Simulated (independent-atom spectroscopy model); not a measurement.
**X-ray fluorescence of Na₂PdC₂**

Material: Na₂PdC₂, density 3.145 g/cm³ (from a DFT-relaxed cell). Simulated primary fluorescence of a thick homogeneous sample (Sherman equation, xraylib cascade cross sections); no secondary enhancement or detector response. Only a fixed set of main lines is modelled (Kα, Kβ; from Sc Lℓ, Lη, Lα, Lβ1-4,6,15, Lγ1-3; from Gd Mα and Mβ, which are rough), and Siegbahn partners within 80 eV are merged at their weighted mean. Lines under 1 keV or 0.3 % are left out.

Conditions: 17.479 keV photons, incidence 45°, take-off 45° from the surface.

| energy (keV) | assignment | relative intensity | depth (μm) |
| --- | --- | --- | --- |
| 1.041 | Na Kα1,2 | 0.55 | 0.56 |
| 2.503 | Pd Lℓ | 2.7 | 3.2 |
| 2.660 | Pd Lη | 0.94 | 3.7 |
| 2.838 | Pd Lα1,2 | 100.0 | 4.4 |
| 2.990 | Pd Lβ1 | 41.9 | 5.0 |
| 3.062 | Pd Lβ3,4 | 23.6 | 5.3 |
| 3.087 | Pd Lβ6 | 0.86 | 5.4 |
| 3.172 | Pd Lβ2,15 | 10.7 | 5.8 |
| 3.329 | Pd Lγ1 | 1.8 | 2.6 |
| 3.553 | Pd Lγ2,3 | 1.8 | 2.3 |

The depth is the 1/e sampling depth of each line in this geometry.

No peak is listed for C: its lines are not excited, lie outside the range or fall under the cut.
